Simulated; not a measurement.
## Sn-119 Mössbauer parameters in SnClF

Cell: a structure deposited in the COD, ions relaxed with PBE at fixed cell.

Space group Pnma (No. 62); a = 6.1260, b = 4.3650, c = 10.1360 Å.

```csv
site,Wyckoff,site symmetry,x,y,z
Sn,4c,.m.,0.2180,0.2500,0.0867
Cl,4c,.m.,0.4044,0.2500,0.8588
F,4c,.m.,0.3923,0.2500,0.5193
```

One atom of each set is listed.

Computed with an electronic-structure code: DFT, PBE, plane waves and PAW, scalar-relativistic, 420 eV cutoff, Γ-centred 4×5×3 k-points, Fermi–Dirac smearing 0.02 eV.

Isomer shifts (against SnO₂) follow from the electron density at the nucleus, δ = α(ρ − ρ₀), with α = 0.099 mm s⁻¹ a₀³ and ρ₀ = 183191.44 a₀⁻³ from a line fitted to 8 measured compounds at this level of theory (rms miss 0.12 mm/s). ΔE_Q = ½eQV_zz(1 + η²/3)^½ with Q = -0.132 b for the 23.9 keV state.

(1) Give the isomer shift and quadrupole splitting of each Sn site.

## Answers

(1) 

| site | atoms | first shell | ρ − ρ₀ (a₀⁻³) | δ (mm/s) | ΔE_Q (mm/s) | η |
| --- | --- | --- | --- | --- | --- | --- |
| Sn | 4 | 3 F at 2.27–2.38 Å, 3 Cl at 2.58–3.23 Å; also 2 Cl at 3.60 Å | 39.9 | 3.94 | 1.28 | 0.27 |

The shift of Sn is typical of Sn(II), and the large splitting points to a stereochemically active lone pair.

Without spin–orbit coupling (the program notes it for Sn) the gradients can shift by some per cent, and by up to a factor of two, as the program warns. Shifts outside the range of the fitted compounds (-0.5 to 3.2 mm/s for Sn) are extrapolations.

The run behind this (12 atoms in its input) took 59 s on one thread of Intel Xeon Platinum 8375C (Ice Lake). The command was `dft run input.yaml --threads 1 --pin off --max-ram 2560MiB --backend cpu --events-out ev --progress --plain --runs-dir out`. The host was shared with other jobs. The program was a development build.
